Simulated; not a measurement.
# Where the states of CrAgO2 lie

```cif
data_structure
_symmetry_space_group_name_H-M 'P 1'
_symmetry_Int_Tables_number 1
_cell_length_a 6.4062
_cell_length_b 6.4062
_cell_length_c 6.4062
_cell_angle_alpha 26.945
_cell_angle_beta 26.945
_cell_angle_gamma 26.945
_cell_volume 47.61
loop_
_atom_site_label
_atom_site_type_symbol
_atom_site_fract_x
_atom_site_fract_y
_atom_site_fract_z
_atom_site_occupancy
Cr1 Cr 0.50000 0.50000 0.50000 1
Ag1 Ag 0.00000 0.00000 0.00000 1
O1 O 0.11190 0.11190 0.11190 1
O2 O 0.88810 0.88810 0.88810 1
```

The runs use the primitive cell with vectors (1.493, 0.862, 6.170), (-1.493, 0.862, 6.170), (0.000, -1.723, 6.170) Å, to which the k mesh refers.

The conventional cell has a = 2.985 Å, b = 2.985 Å, c = 18.510 Å, α = 90.00°, β = 90.00°, γ = 120.00°. Cr (atom 1) is surrounded by 6 O at 2.00 Å. Ag (atom 2) is surrounded by 2 O at 2.07 Å. O (atom 3) is surrounded by 3 Cr at 2.00 Å and 1 Ag at 2.07 Å.

The cell is COD entry 7209332, as deposited and not checked against the literature; nothing was relaxed.

Semilocal functionals without U often leave such compounds metallic or with too small a gap, and the real magnetic order may differ.

The magnetic state is the one reached from the start moments; no search over orders was made, so it needn't be the ground state.

Computed with DFT, PBE, all-electron LAPW, scalar-relativistic.

Sampling and basis: a Γ-centred 13×13×13 k mesh, Fermi–Dirac smearing of 0.03 eV, basis error target 1 meV/atom, spin-polarised from start moments Cr1 3 μB, ending with a cell moment of 3.00 μB.

States per eV and cell, averaged over 0.4 eV, from -8.2 to 6.8 eV, with energies (bin centres) from the valence-band top; empty bins are left out. The partial columns, the largest 5 alone, are projections on Löwdin-orthogonalised atomic shells (those that the program's projection atoms carry: the occupied ones and, for some elements, an empty d or f shell; other empty shells have no column), summed over atoms of an element and both spins. Weights on diffuse s and p shells depend on that basis and aren't pure angular character.

```tsv
E (eV)	spin-up	spin-down	O 2p	Ag 4d	Cr 3d	Ag 5s	O 2s
-8.1	0.01	0.00	0.01	0.00	0.00	0.00	0.00
-7.7	0.18	0.03	0.13	0.04	0.03	0.01	0.00
-7.3	1.04	0.29	0.79	0.25	0.19	0.04	0.01
-6.9	1.46	1.48	1.81	0.63	0.33	0.08	0.01
-6.5	1.62	1.29	1.81	0.63	0.34	0.04	0.01
-6.1	1.08	1.47	1.57	0.54	0.33	0.03	0.02
-5.7	1.88	1.66	2.07	0.81	0.42	0.12	0.02
-5.3	3.53	2.77	2.46	2.76	0.64	0.32	0.02
-4.9	2.06	3.14	2.17	2.39	0.48	0.10	0.02
-4.5	2.98	2.40	2.20	2.63	0.41	0.06	0.03
-4.1	1.86	2.62	1.93	2.13	0.30	0.06	0.02
-3.7	2.21	2.18	1.26	2.79	0.20	0.09	0.01
-3.3	2.87	2.69	1.52	3.58	0.28	0.09	0.02
-2.9	2.56	2.74	2.25	2.61	0.32	0.06	0.01
-2.5	0.68	1.02	0.82	0.65	0.12	0.10	0.00
-2.1	0.65	0.48	0.39	0.50	0.15	0.09	0.01
-1.7	0.76	0.48	0.30	0.62	0.20	0.09	0.02
-1.3	0.08	0.75	0.23	0.46	0.08	0.05	0.02
-0.9	2.50	0.00	0.32	0.10	1.91	0.10	0.01
-0.5	2.75	0.00	0.36	0.06	2.19	0.08	0.01
-0.1	2.23	0.00	0.46	0.06	1.57	0.05	0.01
0.7	0.00	0.03	0.00	0.01	0.01	0.01	0.00
1.1	0.27	0.44	0.08	0.07	0.27	0.19	0.06
1.5	0.86	1.06	0.27	0.16	0.76	0.42	0.13
1.9	0.78	1.18	0.23	0.08	1.12	0.24	0.09
2.3	1.54	2.10	0.49	0.06	2.49	0.16	0.14
2.7	2.13	2.57	0.88	0.04	3.33	0.09	0.06
3.1	1.08	2.26	0.55	0.07	2.17	0.19	0.03
3.5	0.59	0.49	0.21	0.03	0.43	0.13	0.02
3.9	0.13	3.16	0.71	0.02	2.17	0.05	0.11
4.3	0.08	1.57	0.39	0.03	0.88	0.10	0.02
4.7	0.07	0.10	0.01	0.00	0.02	0.01	0.01
5.1	0.04	0.04	0.01	0.00	0.00	0.00	0.01
5.5	0.07	0.05	0.01	0.00	0.00	0.00	0.02
5.9	0.11	0.08	0.01	0.00	0.00	0.01	0.02
6.3	0.34	0.21	0.03	0.01	0.01	0.15	0.02
6.7	0.46	0.49	0.06	0.02	0.01	0.34	0.03
```

Q: Which of the resolved shells contributes most in the top eV of the valence band?

A: Cr 3d, with 76 % of all states there; O 2p follows with 16 %.

Q: Where is the centre of the filled Ag 4d states between -14 eV and the top of the filled states?

A: -4.14 eV from the valence-band top.

Time and hardware: the run behind this (4 atoms in its input) took 10 min on one thread (processor not recorded). The program was a development build.
